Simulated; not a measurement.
**E(q) of NaVS₂ (R-3m)**

```
Na V S
1.0
     1.79930    1.03883    6.46105
    -1.79930    1.03883    6.46105
     0.00000   -2.07765    6.46105
Na V S
1 1 2
Direct
  0.50000 0.50000 0.50000
  0.00000 0.00000 0.00000
  0.26438 0.26438 0.26438
  0.73562 0.73562 0.73562
```

The geometry is a structure from the Materials Project, held fixed and not relaxed.

Settings: PBE, 12×12×12 k mesh, Fermi–Dirac smearing of 0.03 eV. PAW means the program on its default frozen-core files. Site moments are integrated in spheres about the atoms. Start moments (μB): V2 1.7.

Flat spirals without spin–orbit coupling: moments start in the xy plane and turn about z by q·R from cell to cell, and their directions inside a cell are free. q runs from Γ to L = (0.500, 0.000, 0.000) in reciprocal cell vectors. Energies count from each method's run at q = 0. Each q is a vector of the k mesh, and the mesh is shifted by q/2 where needed, so that both spin components are sampled on the same points as at q = 0. In the program a GGA is taken by the program's default for non-collinear spins.

```csv
fraction of Γ–L,q (1/Å),ΔF PAW (meV/cell),"largest moment, PAW (μB)"
0.000,0.000,0.0,?
0.167,0.170,+0.7,1.72
0.333,0.340,+1.5,1.68
0.500,0.511,+3.9,1.64
0.667,0.681,+9.1,?
0.833,0.851,+12.6,1.58
1.000,1.021,+13.1,1.58
```

Problem. Fill in "largest moment, PAW (μB)" for the row "0.000".

Solution. 1.74.

Problem. Give the missing entry: row "0.667", column "largest moment, PAW (μB)".

Solution. 1.60.

q = 0 is the lowest point, but the next lies within 4.0 meV per cell, which this mesh may not resolve.

Problem. The line ends at half a reciprocal vector. Fit ΔF(f) = A₁(1 − cos πf) + A₂(1 − cos 2πf) to the PAW points, leaving out f = 0.167. What does it give?

Solution. A₁ = +6.9 and A₂ = -1.2 meV/cell, with a worst miss of 0.6 meV. At f = 0.167 the fit gives +0.3 meV against the computed +0.7. In a Heisenberg model A₁ and A₂ sum the couplings to the first and second lattice planes normal to q.

Problem. A further pair of PAW runs: spiral at 0.167 of the way from Γ to L, locally collinear functional, against the same at q = 0. What is the energy difference?

Solution. +1.3 meV/cell, with a largest moment of 1.72 μB.

The runs typed with the search for lower states off end where their start leads. None of this fixes the real material's magnetic order: only patterns that fit the cell were computed, without spin fluctuations and on one mesh and smearing, with a functional that can overstate moments.

Time and hardware: 9 timed runs behind this (inputs of 4 atoms) took 37 s to 3.3 min of wall time each (median 78 s), on 2 threads of AMD EPYC 9R45 (Zen 5). Launch command: `dft run input.yaml --threads 2 --pin off --max-ram 6144MiB --backend cpu --events-out ev --progress --plain --runs-dir out`. The hosts were shared, so the times are rough. The program was a development build.
